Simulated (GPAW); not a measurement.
# NbRu (Pm-3m) in GPAW: convergence with plane-wave cutoff (eV)

Aim: find how far plane-wave cutoff (eV) must go before the results for NbRu settle, at r2SCAN. This setting moves, with any that are tied to it; all else stays.

Everything below comes from runs of GPAW 26.7.0. Logs are shortened: lines on timing, memory, paths and dates and some standing lists are left out, and cuts for length are marked. The log counts tension as positive stress, the text compression.

### 1 Starting point

It takes space group Pm-3m (No. 221, cubic). The conventional cell has a = 3.184 Å, b = 3.184 Å, c = 3.184 Å, α = 90.00°, β = 90.00°, γ = 90.00°. Ru (site symmetry m-3m) has 8 Nb at 2.76 Å as nearest neighbours. Nb (site symmetry m-3m) has 8 Ru at 2.76 Å as nearest neighbours.

### 2 With plane-wave cutoff (eV) 200

File run.py:

```python
from ase import Atoms
from ase.dft.bandgap import bandgap
from ase.io import write
from ase.units import GPa
from gpaw import GPAW, PW

atoms = Atoms(['Ru', 'Nb'],
              cell=[[3.184, 0.0, 0.0],
                    [0.0, 3.184, 0.0],
                    [0.0, 0.0, 3.184]],
              scaled_positions=[[0.5, 0.5, 0.5],
                                [0.0, 0.0, 0.0]],
              pbc=True)

calc = GPAW(mode=PW(200),
            xc='MGGA_X_R2SCAN+MGGA_C_R2SCAN',
            kpts={'size': (8, 8, 8), 'gamma': True},
            occupations={'name': 'fermi-dirac', 'width': 0.05},
            nbands=28,
            convergence={'density': 1e-05, 'energy': 1e-05},
            maxiter=100,
            txt='gpaw.txt')
atoms.calc = calc
energy = atoms.get_potential_energy()
forces = atoms.get_forces()
stress = atoms.get_stress()
calc.write('gs.gpw')
write('result.traj', atoms)
print(f'Energy: {energy:.6f} eV')
print('Forces (eV/A):')
print(forces.round(4))
print('Stress (GPa):', (stress / GPa).round(3))
print('Fermi level:', round(calc.get_fermi_level(), 4), 'eV')
print(f'Gap: {bandgap(calc)[0]:.4f} eV, direct: {bandgap(calc, direct=True)[0]:.4f} eV')
```

Potentials or basis: GPAW PAW data sets (gpaw-data 1.2.1), pw.

The run is started by

```console
OMP_NUM_THREADS=1 python run.py
```

gpaw.txt:

```text
__  _  _
 | _ |_)|_||  |
 |__||  | ||/\| - 26.7.0

Input parameters:
  mode=PW(ecut=200.0),
  convergence={'density': 1e-05, 'energy': 1e-05},
  kpts=MonkhorstPack(size=(8, 8, 8), gamma=True),
  maxiter=100,
  nbands=28,
  occupations=Occupations(name='fermi-dirac', width=0.05),
  xc=XC(name='MGGA_X_R2SCAN+MGGA_C_R2SCAN')

Diagonalizing LCAO Hamiltonian
Converting LCAO to pw mode
   .-------.
  /|       |
 * |       |
 | |  Ru   |
 | .-------.
 |/       /
 Nb------*

Atoms  # Å, Bohr magnetons
|   | symbol |        x |        y |        z |    initial magnetic moments |
|---|--------|----------|----------|----------|-----------------------------|
| 0 |     Ru | 1.592000 | 1.592000 | 1.592000 | ( 0.0000,  0.0000,  0.0000) |
| 1 |     Nb | 0.000000 | 0.000000 | 0.000000 | ( 0.0000,  0.0000,  0.0000) |

Unit cell  # Å
| periodic |        x |        y |        z |  lengths |    angles |
|----------|----------|----------|----------|----------|-----------|
|      yes | 3.184000 | 0.000000 | 0.000000 | 3.184000 | 90.000000 |
|      yes | 0.000000 | 3.184000 | 0.000000 | 3.184000 | 90.000000 |
|      yes | 0.000000 | 0.000000 | 3.184000 | 3.184000 | 90.000000 |

Number of symmetries: 48
Symmetry operations  # r_c * U_cc + t_c -> r_c
|    | kind |            matrix            |
|----|------|------------------------------|
|  0 |  E   |  1, 0, 0,  0, 1, 0,  0, 0, 1 |
|  1 |  σ   |  1, 0, 0,  0, 1, 0,  0, 0,-1 |
|  2 |  σ   |  1, 0, 0,  0, 0, 1,  0, 1, 0 |
|  3 |  C4  |  1, 0, 0,  0, 0, 1,  0,-1, 0 |
|  4 |  C4  |  1, 0, 0,  0, 0,-1,  0, 1, 0 |
|  5 |  σ   |  1, 0, 0,  0, 0,-1,  0,-1, 0 |
|  6 |  σ   |  1, 0, 0,  0,-1, 0,  0, 0, 1 |
|  7 |  C2  |  1, 0, 0,  0,-1, 0,  0, 0,-1 |
|  8 |  σ   |  0, 1, 0,  1, 0, 0,  0, 0, 1 |
|  9 |  C2  |  0, 1, 0,  1, 0, 0,  0, 0,-1 |
| 10 |  C3  |  0, 1, 0,  0, 0, 1,  1, 0, 0 |
| 11 |  S6  |  0, 1, 0,  0, 0, 1, -1, 0, 0 |
| 12 |  S6  |  0, 1, 0,  0, 0,-1,  1, 0, 0 |
| 13 |  C3  |  0, 1, 0,  0, 0,-1, -1, 0, 0 |
| 14 |  C4  |  0, 1, 0, -1, 0, 0,  0, 0, 1 |
| 15 |  S4  |  0, 1, 0, -1, 0, 0,  0, 0,-1 |
| 16 |  C3  |  0, 0, 1,  1, 0, 0,  0, 1, 0 |
| 17 |  S6  |  0, 0, 1,  1, 0, 0,  0,-1, 0 |
| 18 |  σ   |  0, 0, 1,  0, 1, 0,  1, 0, 0 |
| 19 |  C4  |  0, 0, 1,  0, 1, 0, -1, 0, 0 |
| 20 |  C2  |  0, 0, 1,  0,-1, 0,  1, 0, 0 |
| 21 |  S4  |  0, 0, 1,  0,-1, 0, -1, 0, 0 |
| 22 |  S6  |  0, 0, 1, -1, 0, 0,  0, 1, 0 |
| 23 |  C3  |  0, 0, 1, -1, 0, 0,  0,-1, 0 |
| 24 |  S6  |  0, 0,-1,  1, 0, 0,  0, 1, 0 |
| 25 |  C3  |  0, 0,-1,  1, 0, 0,  0,-1, 0 |
| 26 |  C4  |  0, 0,-1,  0, 1, 0,  1, 0, 0 |
| 27 |  σ   |  0, 0,-1,  0, 1, 0, -1, 0, 0 |
| 28 |  S4  |  0, 0,-1,  0,-1, 0,  1, 0, 0 |
| 29 |  C2  |  0, 0,-1,  0,-1, 0, -1, 0, 0 |
| 30 |  C3  |  0, 0,-1, -1, 0, 0,  0, 1, 0 |
| 31 |  S6  |  0, 0,-1, -1, 0, 0,  0,-1, 0 |
| 32 |  C4  |  0,-1, 0,  1, 0, 0,  0, 0, 1 |
| 33 |  S4  |  0,-1, 0,  1, 0, 0,  0, 0,-1 |
| 34 |  S6  |  0,-1, 0,  0, 0, 1,  1, 0, 0 |
| 35 |  C3  |  0,-1, 0,  0, 0, 1, -1, 0, 0 |
| 36 |  C3  |  0,-1, 0,  0, 0,-1,  1, 0, 0 |
| 37 |  S6  |  0,-1, 0,  0, 0,-1, -1, 0, 0 |
| 38 |  σ   |  0,-1, 0, -1, 0, 0,  0, 0, 1 |
| 39 |  C2  |  0,-1, 0, -1, 0, 0,  0, 0,-1 |
| 40 |  σ   | -1, 0, 0,  0, 1, 0,  0, 0, 1 |
| 41 |  C2  | -1, 0, 0,  0, 1, 0,  0, 0,-1 |
| 42 |  C2  | -1, 0, 0,  0, 0, 1,  0, 1, 0 |
| 43 |  S4  | -1, 0, 0,  0, 0, 1,  0,-1, 0 |
| 44 |  S4  | -1, 0, 0,  0, 0,-1,  0, 1, 0 |
| 45 |  C2  | -1, 0, 0,  0, 0,-1,  0,-1, 0 |
| 46 |  C2  | -1, 0, 0,  0,-1, 0,  0, 0, 1 |
| 47 |  i   | -1, 0, 0,  0,-1, 0,  0, 0,-1 |

BZ-sampling:
  Number of BZ points: 512
  Number of IBZ points: 35

  Monkhorst-Pack size: [8, 8, 8]
  Monkhorst-Pack shift: [0.0625, 0.0625, 0.0625]

K-points  # in reciprocal-cell coordinates
|     |                                coordinates |     weight |
|-----|--------------------------------------------|------------|
|   0 | (  0.00000000,   0.00000000,   0.00000000) | 0.00195312 |
|   1 | (  0.12500000,   0.00000000,   0.00000000) | 0.01171875 |
|   2 | (  0.12500000,   0.12500000,   0.00000000) | 0.02343750 |
|   3 | (  0.12500000,   0.12500000,   0.12500000) | 0.01562500 |
|   4 | (  0.25000000,   0.00000000,   0.00000000) | 0.01171875 |
|   5 | (  0.25000000,   0.12500000,   0.00000000) | 0.04687500 |
|   6 | (  0.25000000,   0.12500000,   0.12500000) | 0.04687500 |
|   7 | (  0.25000000,   0.25000000,   0.00000000) | 0.02343750 |
|   8 | (  0.25000000,   0.25000000,   0.12500000) | 0.04687500 |
|   9 | (  0.25000000,   0.25000000,   0.25000000) | 0.01562500 |
| ... |                                            |            |
|  34 | (  0.50000000,   0.50000000,   0.50000000) | 0.00195312 |

Plane wave coefficients: 216
Cutoff: 200.0 eV

Spin-components: 1 (collinear spins)
Bands:           28
Projectors:      12
Spin-degeneracy: 2
Datatype:        complex128

Parallelization:
  kpt:    1
  domain: 1
  band:   1

Density:
  Valence electrons: 29.0
  Components: 1
  Grid points: [12 12 12]
  Charge: 0.0  # |e|

Potential:
  Grid points: [12 12 12]

species:
  Ru:
    name:    Ruthenium
    Z:       44.0
    valence: 16
    core:    28
    charge:  0.0  # [|e|]
    compensation charges:
      type: gauss
      rc: 0.39  # [Å]
      lmax: 2
    cutoffs:
      filter: 2.16  # [Å]
      core: 1.30  # [Å]
    projectors
    | kind |    occ | energy [eV] | rcut [Å] |
    |------|--------|-------------|----------|
    |   4s |  2.000 |     -76.316 |    1.281 |
    |   5s |  1.000 |      -4.236 |    1.281 |
    |   4p |  6.000 |     -46.423 |    1.286 |
    |   5p |  0.000 |      -0.913 |    1.286 |
    |   4d |  7.000 |      -5.203 |    1.254 |
    |    d |        |      22.008 |    1.254 |

    Using partial waves for Ru as LCAO basis

  Nb:
    name:    Niobium
    Z:       41.0
    valence: 13
    core:    28
    charge:  0.0  # [|e|]
    compensation charges:
      type: gauss
      rc: 0.40  # [Å]
      lmax: 2
    cutoffs:
      filter: 2.35  # [Å]
      core: 1.51  # [Å]
    projectors
    | kind |    occ | energy [eV] | rcut [Å] |
    |------|--------|-------------|----------|
    |   4s |  2.000 |     -58.361 |    1.323 |
    |   5s |  1.000 |      -3.980 |    1.323 |
    |   4p |  6.000 |     -34.526 |    1.323 |
    |   5p |  0.000 |      -1.111 |    1.323 |
    |   4d |  4.000 |      -3.041 |    1.244 |
    |    d |        |      24.171 |    1.244 |

    Using partial waves for Nb as LCAO basis

Reference energy: -227151.272772  # eV

eigensolver:
  PPCG
  Converge bands: occupied
  niter=2

density mixing:
  MSR1-Mixer
  Pratt-step length: 0.05
  Maximum mixing coefficient: 0.75
  Old densities: 10
  SVD Regularization: 0.005
  Good broyden scale: 1.0
  Trust region scale: 1.0
  Backstep threshold: 4.0
  History deletion threshold: 6.0
  Fourier metric: weight=20.0, sigma=0.015

occupation numbers:
  Fermi-Dirac:
    width: 0.0500  # eV

poisson solver:
  ecut: 1600.0  # eV

xc functional:
  name: MGGA_X_R2SCAN+MGGA_C_R2SCAN with 2 nearest neighbor stencil

convergence criteria:
- Maximum integral of absolute [dens]ity change: 1e-05 electrons / valence electron
- Maximum [total energy] change in last 3 cyles: 1e-05 eV / valence electron
- Maximum integral of absolute [eigenst]ate change: 4e-08 eV^2 / valence electron
maximum number of iterations: 100

SCF iterations
|iter     | |      energy | eigst |  dens |
|---------|-|-------------|-------|-------|
|iter:   1| |  -51.870274 | -0.28 |       |
|iter:   2| |  -42.992306 | -2.08 | -1.01 |
|iter:   3| |  -43.113892 | -2.16 | -1.10 |
|iter:   4| |  -42.630672 | -2.69 | -1.08 |
|iter:   5| |  -42.253074 | -2.54 | -1.21 |
|iter:   6| |  -42.277324 | -3.68 | -1.78 |
|iter:   7| |  -42.300707 | -4.06 | -1.99 |
|iter:   8| |  -42.289067 | -4.49 | -2.05 |
|iter:   9| |  -42.290681 | -4.97 | -2.80 |
|iter:  10| |  -42.290777 | -6.39 | -3.42 |
|iter:  11| |  -42.290779c| -6.91 | -3.70 |
|iter:  12| |  -42.290778c| -7.47c| -4.52 |
|iter:  13| |  -42.290778c| -7.92c| -5.02c|

Converged in 13 steps
Energy contributions relative to reference atoms: (reference = -227151.272772)

Energy contributions:
  Kinetic:          -0.643767
  Coulomb:          -9.141371
  Zero:              1.367396
  External:          0.000000
  Xc:              -33.858074
  Entropy:          -0.029924
  Spinorbit:         0.000000
  ----------------------------
  Free energy:     -42.305741
  Extrapolated:    -42.290778

dipole moment: (-11.645071, -11.645071, -11.645071)  # |e|*Ang

Fermi level: 12.790
Eigenvalues  # (at kpt = [0.000, 0.000, 0.000])
| band index |      eig [eV] | occ [0-2] |
|------------|---------------|-----------|
|          0 |       -62.603 |     2.000 |
|        ... |               |           |
|          6 |       -19.902 |     2.000 |
|          7 |       -19.902 |     2.000 |
|          8 |         4.787 |     2.000 |
|          9 |         6.848 |     2.000 |
|         10 |         6.848 |     2.000 |
|         11 |        10.327 |     2.000 |
[... 8 lines left out ...]
|         20 |        21.454 |     0.000 |
|         21 |        21.454 |     0.000 |
|        ... |               |           |
|         27 |        32.447 |     0.000 |

No gap
No difference between direct/indirect transitions

Forces  # eV/Ang
|       x |       y |       z |
|---------|---------|---------|
| 0.00000 | 0.00000 | 0.00000 |  # Ru   0
| 0.00000 | 0.00000 | 0.00000 |  # Nb   1

Stress tensor  # eV/Ang^3
|         x |         y |        z |
|-----------|-----------|----------|
|  0.073529 | -0.000000 | 0.000000 |
| -0.000000 |  0.073529 | 0.000000 |
|  0.000000 |  0.000000 | 0.073529 |

# Writing to gs.gpw (mode='')
```

It took 17 s on 1 thread of Arm Neoverse V2, shared host; peak memory 0.3 GiB.

What came out:

```
Free energy            : -42.3057 eV
Pressure               : -11.8 GPa
Band gap on the k mesh : none (metal or under the smearing width)
```

### 3 With plane-wave cutoff (eV) 250

run.py, as its differences from that of step 2:

```diff
@@ -14,3 +14,3 @@
 
-calc = GPAW(mode=PW(200),
+calc = GPAW(mode=PW(250),
             xc='MGGA_X_R2SCAN+MGGA_C_R2SCAN',
```

Potentials or basis: GPAW PAW data sets (gpaw-data 1.2.1), pw.

The run is started by

```console
OMP_NUM_THREADS=1 python run.py
```

Wall time 18 s (1 thread of Arm Neoverse V2, shared host); peak memory 0.31 GiB.

What came out:

| Property | Result |
| --- | --- |
| Free energy | -42.8466 eV |
| Pressure | -12.5 GPa |
| Band gap on the k mesh | none (metal or under the smearing width) |

### 4 With plane-wave cutoff (eV) 300

run.py, as its differences from that of step 3:

```diff
@@ -14,3 +14,3 @@
 
-calc = GPAW(mode=PW(250),
+calc = GPAW(mode=PW(300),
             xc='MGGA_X_R2SCAN+MGGA_C_R2SCAN',
```

The run is started by

```console
OMP_NUM_THREADS=1 python run.py
```

Wall time 24 s (1 thread of Arm Neoverse V2, shared host); peak memory 0.31 GiB.

What came out:

```yaml
Free_energy: -43.2632 eV
Pressure: -11.3 GPa
Band_gap_on_the_k_mesh: none (metal or under the smearing width)
```

### 5 With plane-wave cutoff (eV) 350

run.py, as its differences from that of step 4:

```diff
@@ -14,3 +14,3 @@
 
-calc = GPAW(mode=PW(300),
+calc = GPAW(mode=PW(350),
             xc='MGGA_X_R2SCAN+MGGA_C_R2SCAN',
```

The run is started by

```console
OMP_NUM_THREADS=1 python run.py
```

It took 24 s on 1 thread of Arm Neoverse V2, shared host; peak memory 0.31 GiB.

What came out:

- Free energy: -43.5263 eV
- Pressure: -8.9 GPa
- Band gap on the k mesh: none (metal or under the smearing width)

### 6 With plane-wave cutoff (eV) 400

run.py, as its differences from that of step 5:

```diff
@@ -14,3 +14,3 @@
 
-calc = GPAW(mode=PW(350),
+calc = GPAW(mode=PW(400),
             xc='MGGA_X_R2SCAN+MGGA_C_R2SCAN',
```

Potentials or basis: GPAW PAW data sets (gpaw-data 1.2.1), pw.

The run is started by

```console
OMP_NUM_THREADS=1 python run.py
```

It took 28 s on 1 thread of Arm Neoverse V2, shared host; peak memory 0.32 GiB.

What came out:

```
Free energy            : -43.6645 eV
Pressure               : -6.8 GPa
Band gap on the k mesh : none (metal or under the smearing width)
```

### 7 With plane-wave cutoff (eV) 500

run.py, as its differences from that of step 6:

```diff
@@ -14,3 +14,3 @@
 
-calc = GPAW(mode=PW(400),
+calc = GPAW(mode=PW(500),
             xc='MGGA_X_R2SCAN+MGGA_C_R2SCAN',
```

The run is started by

```console
OMP_NUM_THREADS=1 python run.py
```

It took 54 s on 1 thread of Arm Neoverse V2, shared host; peak memory 0.33 GiB.

It converged, with:

```
Free energy            : -43.7507 eV
Pressure               : -5.1 GPa
Band gap on the k mesh : none (metal or under the smearing width)
```

### 8 With plane-wave cutoff (eV) 600

run.py, as its differences from that of step 7:

```diff
@@ -14,3 +14,3 @@
 
-calc = GPAW(mode=PW(500),
+calc = GPAW(mode=PW(600),
             xc='MGGA_X_R2SCAN+MGGA_C_R2SCAN',
```

The run is started by

```console
OMP_NUM_THREADS=1 python run.py
```

Run time: 56 s. Hardware: 1 thread of Arm Neoverse V2, shared host; peak memory 0.34 GiB.

It converged, with:

```
Free energy            : -43.7680 eV
Pressure               : -4.7 GPa
Band gap on the k mesh : none (metal or under the smearing width)
```

### 9 With plane-wave cutoff (eV) 800

run.py, as its differences from that of step 8:

```diff
@@ -14,3 +14,3 @@
 
-calc = GPAW(mode=PW(600),
+calc = GPAW(mode=PW(800),
             xc='MGGA_X_R2SCAN+MGGA_C_R2SCAN',
```

Potentials or basis: GPAW PAW data sets (gpaw-data 1.2.1), pw.

The run is started by

```console
OMP_NUM_THREADS=1 python run.py
```

Wall time 88 s (1 thread of Arm Neoverse V2, shared host); peak memory 0.36 GiB.

Results (log left out):

```
Free energy            : -43.7730 eV
Pressure               : -4.5 GPa
Band gap on the k mesh : none (metal or under the smearing width)
```

### 10 With plane-wave cutoff (eV) 1000

run.py, as its differences from that of step 9:

```diff
@@ -14,3 +14,3 @@
 
-calc = GPAW(mode=PW(800),
+calc = GPAW(mode=PW(1000),
             xc='MGGA_X_R2SCAN+MGGA_C_R2SCAN',
```

The run is started by

```console
OMP_NUM_THREADS=1 python run.py
```

It took 1.8 min on 1 thread of Arm Neoverse V2, shared host; peak memory 0.38 GiB.

It converged, with:

* Free energy: -43.7739 eV
* Pressure: -4.5 GPa
* Band gap on the k mesh: none (metal or under the smearing width)

### 11 The series at a glance

```tsv
plane-wave cutoff (eV)	energy less the tightest run, at zero smearing (meV/atom)	pressure (GPa)	SCF cycles	CPU time (s)	peak memory (GiB)
200	733.90	-11.78	13	17	0.3
250	463.49	-12.53	13	18	0.31
300	255.35	-11.26	13	24	0.31
350	123.78	-8.86	13	24	0.31
400	54.71	-6.80	13	28	0.32
500	11.60	-5.10	13	54	0.33
600	2.96	-4.66	13	56	0.34
800	0.44	-4.49	13	88	0.36
1000	0.00	-4.47	13	110	0.38
```

Against the tightest run, the energy stays within 1 meV/atom from 800 on; the pressure stays within 0.1 GPa from 800 on. The tightest run that finished is the yardstick and may itself not be fully converged.

Caveats: the PAW data sets were made with another functional, which shifts forces and pressure a little.
